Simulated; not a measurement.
## MgCl$_{2}$: what symmetry allows forces and stress to be

```
CELL_PARAMETERS angstrom
3.58147 0.00000 0.00000
-1.79074 3.10164 0.00000
0.00000 0.00000 5.47447
ATOMIC_POSITIONS crystal
Mg 0.00000 0.00000 0.00000
Cl 0.33333 0.66667 0.20934
Cl 0.66667 0.33333 0.79066
```

All numbers below come from DFT PBE, scalar-relativistic, plane waves, PAW.

Cutoff 420 eV; k points 9×9×4 on the computed 3-atom cell (Γ-centred); Gaussian smearing, width 0.02 eV; no spin polarisation.

This distorted cell has space group P-3m1, with 12 operations.

Task: Without a calculation: in which directions can each atom feel a force?

Result: A force must be left unchanged by every operation that keeps its atom in place, so it lies in the space that those operations leave fixed. Atoms that the group maps onto each other feel forces of one size.
```json
{"atom": "Mg1", "site symmetry": "-3m.", "operations at the site": "12", "equivalent to atom": "1", "allowed force (Cartesian)": "none"}
{"atom": "Cl2", "site symmetry": "3m.", "operations at the site": "6", "equivalent to atom": "2", "allowed force (Cartesian)": "along (0.00, 0.00, 1.00)"}
{"atom": "Cl3", "site symmetry": "3m.", "operations at the site": "6", "equivalent to atom": "2", "allowed force (Cartesian)": "along (0.00, 0.00, 1.00)"}
```

That leaves 1 independent force component of 9. A relaxation in this cell that keeps the symmetry moves the atoms in these directions alone.

Task: And the stress tensor?

Result: It must be invariant under the point group, which leaves 2 independent components: yz, xz, xy vanish; xx = yy.

Task: Do the computed values obey this?

Result: Yes. Forces (eV/Å):
```
Mg1  0.000  0.000  0.000
Cl2  0.000  0.000  2.158
Cl3  0.000  0.000 -2.158
```

Stress (GPa, compression positive, xx yy zz yz xz xy): 12.50 12.50 14.67 0.00 0.00 0.00. The program imposes the same operations on density, forces and stress, so this confirms the analysis and is no independent test of the calculation.

 The cell holds layers, and where no dispersion correction was added their binding is poorly described.

This form isn't the usual stable structure of the compound.

The PBE single point behind this (3 atoms in its input) took 1.4 s (wall time) on one thread (processor not recorded). Command: `dft run input.yaml --threads 1 --pin off --max-ram 1331MiB --backend cpu --events-out ev --progress --plain --runs-dir out`. The program was a development build.
